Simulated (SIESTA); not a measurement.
**HgBr (Kuzminite) under changes of volume**

One of the cells (30.185 Å³/atom); the others are scaled copies at fixed shape and fractional positions:

```
CELL_PARAMETERS angstrom
-2.33000 2.33000 5.56000
2.33000 -2.33000 5.56000
2.33000 2.33000 -5.56000
ATOMIC_POSITIONS crystal
Hg 0.88400 0.88400 0.00000
Hg 0.11600 0.11600 0.00000
Br 0.65300 0.65300 0.00000
Br 0.34700 0.34700 0.00000
```

```yaml
Program: SIESTA 5.4.2
Functional: LDA
Potentials_or_basis: PseudoDojo 0.4 standard (LDA files)
Basis: DZP (energy shift 0.003 Ry; two zetas on semicore shells)
Grid_cutoff: 800 Ry
Energy_shift: 0.003 Ry
k_mesh: 8 × 8 × 8
Occupations: fermi-dirac, width 0.05 eV
Spin: no spin polarisation
```

```tsv
volume (Å³/atom)	energy over the lowest point (meV/atom)	pressure (GPa)	gap on the mesh (eV)	largest force (eV/Å)
28.374	0.00	-0.2	2.10	0.568
28.977	?	?	?	?
29.581	9.61	-2.2	2.02	0.284
30.185	19.72	-3.1	1.99	0.159
30.788	32.83	-3.8	1.95	0.044
31.392	48.53	-4.5	1.92	0.062
31.996	66.49	-5.0	1.89	0.159
```

What does the run at 28.977 Å³/atom give?

Energy over the lowest point 2.88 meV/atom; pressure -1.3 GPa; gap on the mesh 2.06 eV; largest force 0.420 eV/Å.

Worked out: A Birch-Murnaghan fit of order 3 (a polynomial in V^(-2/3)) to the other rows has its minimum at 28.27 Å³/atom, just outside them, with B0 = V·E''(V) = 56 GPa and B' = 5.2 at fixed shape and positions, which overstates the stiffness. It gives 2.86 meV/atom at 28.977 Å³/atom, against the run's 2.88, and -dE/dV = -1.3 GPa, against -1.3. A straight line through the other rows of the gap, of slope -1.75 eV per unit of ln V, gives 2.06 eV, against the run's 2.06.

Energies are extrapolated to zero smearing.

Caveats: short orbitals over semicore shells can move pressures by several GPa; the valence orbitals were made in a potential fitted to the semicore shell under them, which widens gaps by tenths of an eV or more; spin-orbit coupling is left out, which moves the levels of the heavy elements; the basis of atomic orbitals isn't converged, which shifts pressures, moduli and gaps.

A mesh can miss the band edges.

Timing: 7 timed runs behind this (LDA single point; inputs of 4 atoms) took 31 to 34 s of wall time each (median 33 s), on one thread of Arm Neoverse V2. Launch command of the longest: `siesta HgBr.fdf > HgBr.out 2>&1`. The hosts were shared with other jobs, which can slow a run.
